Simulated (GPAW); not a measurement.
Wanted: an ASE script for a GPAW 26.7.0 run.

* Task: single point
* Functional: PBE
* Potentials or basis: GPAW PAW data sets (gpaw-data 1.2.1)
* Cutoff: 600 eV
* Basis: pw
* k mesh: 6 × 6 × 6
* Occupations: fermi-dirac, width 0.05 eV
* Spin: no spin polarisation
* Maxiter: 120
* Convergence: default

The structure of Mg2Ge lies in POSCAR:

```
Mg2Ge
1.0
    0.0000000000      3.1890000000      3.1890000000
    3.1890000000      0.0000000000      3.1890000000
    3.1890000000      3.1890000000      0.0000000000
Ge Mg
1 2
Direct
    0.0000000000      0.0000000000      0.0000000000
    0.7500000000      0.7500000000      0.7500000000
    0.2500000000      0.2500000000      0.2500000000
```

The input as run:

run.py

```python
from ase.dft.bandgap import bandgap
from ase.io import read, write
from ase.units import GPa
from gpaw import GPAW, PW

atoms = read('POSCAR')

calc = GPAW(mode=PW(600),
            xc='PBE',
            kpts={'size': (6, 6, 6), 'gamma': True},
            occupations={'name': 'fermi-dirac', 'width': 0.05},
            nbands=22,
            maxiter=120,
            txt='gpaw.txt')
atoms.calc = calc
energy = atoms.get_potential_energy()
forces = atoms.get_forces()
stress = atoms.get_stress()
calc.write('gs.gpw')
write('result.traj', atoms)
print(f'Energy: {energy:.6f} eV')
print('Forces (eV/A):')
print(forces.round(4))
print('Stress (GPa):', (stress / GPa).round(3))
print('Fermi level:', round(calc.get_fermi_level(), 4), 'eV')
print(f'Gap: {bandgap(calc)[0]:.4f} eV, direct: {bandgap(calc, direct=True)[0]:.4f} eV')
```

Potentials or basis: GPAW PAW data sets (gpaw-data 1.2.1), pw.

Command:

```bash
$ OMP_NUM_THREADS=1 python run.py
```

It gave:

The pressure is 1.1 GPa and the band gap on the k mesh is 0.13 eV, indirect (least direct gap 1.08 eV).

Caveat: the cutoff is short for stress and forces, so pressures can be off by a GPa or more.

It took 17 s on 1 thread of Arm Neoverse V1 (shared host), peak memory 0.17 GiB.
